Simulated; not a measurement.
CaIn: how the plane-wave cutoff moves the results

The calculation used DFT PBE, scalar-relativistic, plane waves, PAW.

```
CELL_PARAMETERS angstrom
3.78624 0.02941 0.05627
0.02941 3.82436 -0.00756
0.05627 -0.00756 3.79276
ATOMIC_POSITIONS crystal
Ca 0.00474 0.99935 0.00525
In 0.48778 0.51069 0.50082
```

* Γ-centred k-mesh: 8×8×8
* occupation rule: Gaussian smearing, 0.1 eV
* spin treatment: unpolarised
* valence charge of the PAW sets: Ca 10, In 13

The atoms are held and the plane-wave cutoff is swept. Energies are extrapolated to zero smearing and count from the reference run, 600 eV. The cell was strained and its atoms displaced at random, so that forces don't vanish. Pressure is positive in compression and holds a correction for the finite cutoff (Pulay stress).

Question: One run gave ΔE = 4740 meV/atom and P = 1.47 GPa. Which plane-wave cutoff did it use, of 200, 250, 300, 350, 420?

Answer: 200 eV. All runs:

| cutoff (eV) | ΔE (meV/atom) | P (GPa) | largest change of a force component (eV/Å) | plane waves at Γ |
| --- | --- | --- | --- | --- |
| 200 | 4740 | 1.47 | 0.084 | 357 |
| 250 | 570 | 2.19 | 0.002 | 475 |
| 300 | 43.5 | 2.02 | 0.001 | 649 |
| 350 | 2.26 | 1.98 | 0.000 | 805 |
| 420 | 0.76 | 1.97 | 0.000 | 1055 |
| 600 | 0.00 | 1.97 | 0.000 | 1831 |

Timing: 6 timed runs behind this (PBE single point; inputs of 2 atoms) took 4.8 to 20 s of wall time each (median 7.6 s), on 2 threads (processor not recorded). The program was a development build.
